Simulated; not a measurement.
## AlTlF4: levels and charges under dearer methods

A database entry relaxed whole under PBEsol at zero pressure (P4/mmm, No. 123):

```
CELL_PARAMETERS angstrom
3.64977 0.00000 0.00000
0.00000 3.64977 0.00000
0.00000 0.00000 6.32733
ATOMIC_POSITIONS crystal
Al 0.00000 0.00000 0.00000
Tl 0.50000 0.50000 0.50000
F 0.50000 0.00000 0.00000
F 0.00000 0.50000 0.00000
F 0.00000 0.00000 0.28158
F 0.00000 0.00000 0.71842
```

Its volume is 14.05 Å³ an atom, -1.3 % against the entry's 14.23, a cell as deposited in COD (1987).

Single points on this cell with plane-wave PAW DFT (hybrids 420 eV; fermi-dirac occupations of width 0.020 eV; no moments): HSE06 on a 6×6×4 Γ-centred mesh; PBE0 on a 6×6×4 Γ-centred mesh. A PBEsol run on the same cell placed the band edges, to judge whether these meshes hold them.

Task: What does each level give for gap and charges?

Result: The runs give:

```json
{"level": "HSE06", "gap (eV), or kind": "5.48", "pressure (GPa)": "0.8", "Bader charge of Al (e)": "+2.64", "Bader charge of Tl (e)": "+0.92", "Bader charge of F (e)": "-0.89"}
{"level": "PBE0", "gap (eV), or kind": "6.19", "pressure (GPa)": "0.7", "Bader charge of Al (e)": "+2.64", "Bader charge of Tl (e)": "+0.92", "Bader charge of F (e)": "-0.89"}
```

PBE0 keeps its exact exchange at long range, where HSE06 screens it, and its gap is wider by 0.71 eV on their common mesh. Under PBEsol spin-orbit coupling moves the gap by -0.24 eV, which both lack.

Caveats: the relaxation kept the start's symmetry; HSE06 is read on its mesh and at the zone's corners, PBE0 on its mesh alone; hybrid pressures are good to a few tenths of a GPa; pressure is positive in compression.

Cost: 5 timed runs behind this (inputs of 6 atoms) took 9.3 to 90 s of wall time each (median 29 s), on 2 threads of AMD EPYC 9R45 (Zen 5). Launch command: `dft run input.yaml --threads 2 --pin off --max-ram 5632MiB --backend cpu --events-out ev --progress --plain --runs-dir out`. The hosts were shared with other jobs. The program was a development build.
